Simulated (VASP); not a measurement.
# HgS (HgS (P3_221)) (P3_221) in VASP: single point with PBE

Aim: the single point of HgS (HgS (P3_221)) with PBE.

Program: VASP 6.6.1. These are calculated values, not measurements. Logs are shortened: lines on timing, memory, paths and dates and some standing lists are left out, and cuts for length are marked.

### Step 1. The cell of the first run

The structure is trigonal, space group P3_221 (No. 154). The conventional cell has a = 4.466 Å, b = 4.466 Å, c = 9.760 Å, α = 90.00°, β = 90.00°, γ = 120.00°. Within 3.1 Å of Hg (site symmetry 2) lie 2 S at 2.37 Å. S (site symmetry 2) has 2 Hg at 2.37 Å within 3.1 Å.

### Step 2. Single point, PBE

INCAR reads:

```
SYSTEM = HgS
PREC     = Accurate       ! precision mode
ENCUT    = 500            ! plane-wave cutoff, eV
EDIFF    = 1E-6           ! SCF threshold, eV
ISMEAR   = -1             ! smearing method
SIGMA    = 0.01           ! smearing width, eV
LREAL    = .FALSE.        ! projectors in reciprocal space
LASPH    = .TRUE.         ! aspherical terms in the spheres
NELM     = 120            ! most SCF steps
ALGO     = Normal         ! electronic algorithm
ISIF     = 2              ! what is computed and relaxed
LWAVE    = .FALSE.        ! write WAVECAR
LCHARG   = .FALSE.        ! write CHGCAR
GGA      = PE             ! functional
NBANDS   = 36             ! bands
GGA_COMPAT= .FALSE.
```

KPOINTS reads:

```
regular mesh
0
G
  2 2 1
  0 0 0
```

POSCAR reads:

```
HgS
1.0
    4.4661713200      0.0000000300      0.0000000000
   -2.2330856900      3.8678178100      0.0000000000
    0.0000000000      0.0000000000      9.7604129100
Hg S
3 3
Direct
    0.2305070000      0.0000000000      0.6666670000
    0.7694930000      0.7694930000      0.0000000000
    0.0000000000      0.2305070000      0.3333330000
    0.5533730000      0.0000000000      0.1666670000
    0.4466270000      0.4466270000      0.5000000000
    0.0000000000      0.5533730000      0.8333330000
```

Potentials or basis: VASP PAW PBE potentials, release 64 (Hg, S).

Started as:

```
$ cat potpaw_PBE.64/Hg/POTCAR potpaw_PBE.64/S/POTCAR > POTCAR
$ mpirun -np 1 vasp_std > vasp.out
```

OUTCAR:

```text
SYSTEM = HgS
   PREC = Accurate
   ENCUT = 500
   EDIFF = 1E-6
   ISMEAR = -1
   LREAL = .FALSE.
   LASPH = .TRUE.
   NELM = 120
   ISIF = 2
   GGA = PE

 ion  position               nearest neighbor table
   1  0.231  0.000  0.667-   6 2.37   5 2.37   2 3.71   3 3.71
   2  0.769  0.769  0.000-   6 2.37   4 2.37   1 3.71   3 3.71
   3  0.000  0.231  0.333-   4 2.37   5 2.37   2 3.71   1 3.71
   4  0.553  0.000  0.167-   3 2.37   2 2.37
   5  0.447  0.447  0.500-   3 2.37   1 2.37
   6  0.000  0.553  0.833-   1 2.37   2 2.37

  LATTYP: Found a hexagonal cell.
 ALAT       =     4.4661713200
 C/A-ratio  =     2.1854094280

  Lattice vectors:

 A1 = (   4.4661713200,   0.0000000300,   0.0000000000)
 A2 = (  -2.2330856900,   3.8678178100,   0.0000000000)
 A3 = (   0.0000000000,   0.0000000000,   9.7604129100)

Analysis of symmetry for initial positions (statically):
=====================================================================
 Subroutine PRICEL returns:
 Original cell was already a primitive cell.

 Routine SETGRP: Setting up the symmetry group for a
 hexagonal supercell.

 Subroutine GETGRP returns: Found  6 space group operations
 (whereof  2 operations were pure point group operations)
 out of a pool of 24 trial point group operations.

The static configuration has the point symmetry C_2 .
 The point group associated with its full space group is D_3 .

Analysis of symmetry for dynamics (positions and initial velocities):
=====================================================================
 Subroutine PRICEL returns:
 Original cell was already a primitive cell.

 Routine SETGRP: Setting up the symmetry group for a
 hexagonal supercell.

 Subroutine GETGRP returns: Found  6 space group operations
 (whereof  2 operations were pure point group operations)
 out of a pool of 24 trial point group operations.

The dynamic configuration has the point symmetry C_2 .
 The point group associated with its full space group is D_3 .

 Subroutine INISYM returns: Found  6 space group operations
 (whereof  2 operations are pure point group operations),
 and found     1 'primitive' translations

----------------------------------------------------------------------------------------

                                     Primitive cell

  volume of cell :     168.6047

  direct lattice vectors                    reciprocal lattice vectors
     4.466171320  0.000000030  0.000000000     0.223905427  0.129271861  0.000000000
    -2.233085690  3.867817810  0.000000000    -0.000000002  0.258543718  0.000000000
     0.000000000  0.000000000  9.760412910     0.000000000  0.000000000  0.102454682

  length of vectors
     4.466171320  4.466171326  9.760412910     0.258543718  0.258543718  0.102454682

  position of ions in fractional coordinates (direct lattice)
     0.230507000  1.000000000  0.666667000
     0.769493000  0.769493000  0.000000000
     0.000000000  0.230507000  0.333333000
     0.553373000  1.000000000  0.166667000
     0.446627000  0.446627000  0.500000000
     0.000000000  0.553373000  0.833333000

  ion indices of the primitive-cell ions
   primitive index   ion index
                 1           1
                 2           2
                 3           3
                 4           4
                 5           5
                 6           6

----------------------------------------------------------------------------------------

 KPOINTS: regular mesh

Automatic generation of k-mesh.
 Grid dimensions read from file:
 generate k-points for:    2    2    1

 Generating k-lattice:

  Cartesian coordinates                     Fractional coordinates (reciprocal lattice)
     0.111952713  0.064635930  0.000000000     0.500000000  0.000000000  0.000000000
    -0.000000001  0.129271859  0.000000000    -0.000000000  0.500000000  0.000000000
     0.000000000  0.000000000  0.102454682     0.000000000  0.000000000  1.000000000

  Length of vectors
     0.129271859  0.129271859  0.102454682

  Shift w.r.t. Gamma in fractional coordinates (k-lattice)
     0.000000000  0.000000000  0.000000000

 Subroutine IBZKPT returns following result:
 ===========================================

 Found      2 irreducible k-points:

 Following reciprocal coordinates:
            Coordinates               Weight
  0.000000  0.000000  0.000000      1.000000
  0.500000 -0.000000  0.000000      3.000000
   k-points           NKPTS =      2   k-points in BZ     NKDIM =      2   number of bands    NBANDS=     36
   number of dos      NEDOS =    301   number of ions     NIONS =      6
   total plane-waves  NPLWV =  93312
   dimension x,y,z NGX =    36 NGY =   36 NGZ =   72
   dimension x,y,z NGXF=    72 NGYF=   72 NGZF=  144
   ions per type =               3   3
   NGX,Y,Z   is equivalent  to a cutoff of  13.40, 13.40, 12.26 a.u.
   NGXF,Y,Z  is equivalent  to a cutoff of  26.80, 26.80, 24.53 a.u.
 SYSTEM =  HgS
   PREC   = accura    normal or accurate (medium, high low for compatibility)
   ISTART =      0    job   : 0-new  1-cont  2-samecut
   ICHARG =      2    charge: 1-file 2-atom 10-const
   ISPIN  =      1    spin polarized calculation?
   LNONCOLLINEAR =      F non collinear calculations
   LSORBIT =      F    spin-orbit coupling
   LASPH  =      T    aspherical Exc in radial PAW
   ENCUT  =  500.0 eV  36.75 Ry    6.06 a.u.   8.14  8.14 17.80*2*pi/ulx,y,z
   NELM   =    120;   NELMIN=  2; NELMDL= -5     # of ELM steps
   EDIFF  = 0.1E-05   stopping-criterion for ELM
   LREAL  =      F    real-space projection
   EDIFFG = 0.1E-04   stopping-criterion for IOM
   NSW    =      0    number of steps for IOM
   IBRION =     -1    ionic relax: 0-MD 1-quasi-New 2-CG
   NFREE  =      0    steps in history (QN), initial steepest desc. (CG)
   ISIF   =      2    stress and relaxation
   ISYM   =      2    0-nonsym 1-usesym 2-fastsym
   POTIM  = 0.5000    time-step for ionic-motion
   TEBEG  =    0.0;   TEEND  =   0.0 temperature during run
   PSTRESS=    0.0 pullay stress
   NELECT =      54.0000    total number of electrons
   NUPDOWN=      -1.0000    fix difference up-down
   EMIN   =  10.00;   EMAX   =-10.00  energy-range for DOS
   EFERMI =   0.00;   METHOD = LEGACY
   ISMEAR =    -1;   SIGMA  =   0.01  broadening in eV -4-tet -1-fermi 0-gaus
   EFERMI_NEDOS =   21; number of points for ismear=-14 and -15
   IALGO  =     38    algorithm
   IMIX   =      4    mixing-type and parameters
     AMIX     =   0.40;   BMIX     =  1.00
     AMIX_MAG =   1.60;   BMIX_MAG =  1.00
  volume/ion in A,a.u.               =      28.10       189.63
  Fermi-wavevector in a.u.,A,eV,Ry     =   1.120081  2.116647 17.069627  1.254582
  Thomas-Fermi vector in A             =   2.256725
   LORBIT       =      0    0 simple, 1 ext, 2 COOP (PROOUT), +10 PAW based schemes
   GGA     = PE    functional components
   LHFCALC =     F    Hartree Fock is set to
   AEXX    =    0.0000 exact exchange contribution
   IVDW    =     0    specifies the selected vdW correction
   LEPSILON=     F    determine dielectric tensor
   LRPA    =     F    only Hartree local field effects (RPA)
 non-spin polarized calculation
  energy-cutoff  :      500.00
  volume of cell :      168.60
 maximum number of plane-waves:      4301
 NGX is ok and might be reduce to    36
   NGX = 17   NGY = 17   NGZ = 35

 number of electron      53.9999996 magnetization

 Free energy of the ion-electron system (eV)
  ---------------------------------------------------
  ext. energy  EPLUGINS =         0.00000000
  ---------------------------------------------------
  free energy    TOTEN  =       -13.13890792 eV

  energy without entropy =      -13.13890792  energy(sigma->0) =      -13.13890792

 E-fermi :   1.0384     XC(G=0):  -8.8026

 val. band max:        0.7895724875   @ k =   0.0000   0.0000   0.0000
 cond. band min:       2.6353825288   @ k =   0.0000   0.0000   0.0000
 fundamental gap:      1.8458100413
 Fermi energy:         1.0384109238

 k-point     1 :       0.0000    0.0000    0.0000
  band No.  band energies     occupation
      1     -11.8183      2.00000
      2     -10.9442      2.00000
      3     -10.9441      2.00000
      4      -6.1063      2.00000
      5      -6.1063      2.00000
      6      -5.6203      2.00000
[... 28 lines left out ...]
     35       7.2810      0.00000
     36       8.0562      0.00000

 k-point     2 :       0.5000   -0.0000    0.0000
  band No.  band energies     occupation
      1     -11.4979      2.00000
      2     -10.9559      2.00000
      3     -10.8379      2.00000
      4      -6.1373      2.00000
      5      -6.0834      2.00000
      6      -5.5944      2.00000
[... 28 lines left out ...]
     35       7.6346      0.00000
     36       7.7099      0.00000

------------------------ aborting loop because EDIFF is reached ----------------------------------------

  FORCE on cell =-STRESS in cart. coord.  units (eV):
  Direction    XX          YY          ZZ          XY          YZ          ZX
  --------------------------------------------------------------------------------------
  -------------------------------------------------------------------------------------
  Total        2.4131011      2.4131011      0.6984314     -0.0000000     -0.0000000     -0.0000000
  in kB       22.9306580     22.9306580      6.6368918     -0.0000000     -0.0000000     -0.0000000
  external PRESSURE =      17.4994026 kB  Pullay stress =       0.0000000 kB

 VOLUME and BASIS-vectors are now :
 -----------------------------------------------------------------------------
  energy-cutoff  :      500.00
  volume of cell :      168.60
      direct lattice vectors                 reciprocal lattice vectors
     4.466171320  0.000000030  0.000000000     0.223905427  0.129271861  0.000000000
    -2.233085690  3.867817810  0.000000000    -0.000000002  0.258543718  0.000000000
     0.000000000  0.000000000  9.760412910     0.000000000  0.000000000  0.102454682

 POSITION                                       TOTAL-FORCE (eV/Angst)
 -----------------------------------------------------------------------------------
      1.02948      0.00000      6.50695         0.003454      0.000000     -0.000000
      1.71834      2.97626      0.00000        -0.001727     -0.002991      0.000000
     -0.51474      0.89156      3.25347        -0.001727      0.002991      0.000000
      2.47146      0.00000      1.62674        -0.102409     -0.000000      0.000000
      0.99736      1.72747      4.88021         0.051205      0.088689      0.000000
     -1.23573      2.14035      8.13367         0.051205     -0.088689      0.000000
 -----------------------------------------------------------------------------------
    total drift:                               -0.001952      0.001859     -0.000003

  FREE ENERGIE OF THE ION-ELECTRON SYSTEM (eV)
  ---------------------------------------------------
  free  energy   TOTEN  =       -13.1389079248 eV

  energy  without entropy=      -13.1389079248  energy(sigma->0) =      -13.13890792
```

It took 17 s on 1 thread of Intel Xeon 6975P-C (Granite Rapids), shared host; peak memory 0.27 GiB.

What came out:

```
Free energy            : -13.1389 eV
Pressure               : 1.7 GPa
Largest force          : 0.102 eV/Å
Band gap on the k mesh : 1.85 eV, direct
```

Forces in eV/Å, atoms in the order of the input:
```
Hg   0.003  0.000  0.000
Hg  -0.002 -0.003  0.000
Hg  -0.002  0.003  0.000
S   -0.102  0.000  0.000
S    0.051  0.089  0.000
S    0.051 -0.089  0.000
```

Caveat: the k points lie up to 0.81 Å⁻¹ apart; spin-orbit coupling is left out, which moves the levels of the heavy elements. A hybrid or GW would open this gap; PBE tends to underestimate it.
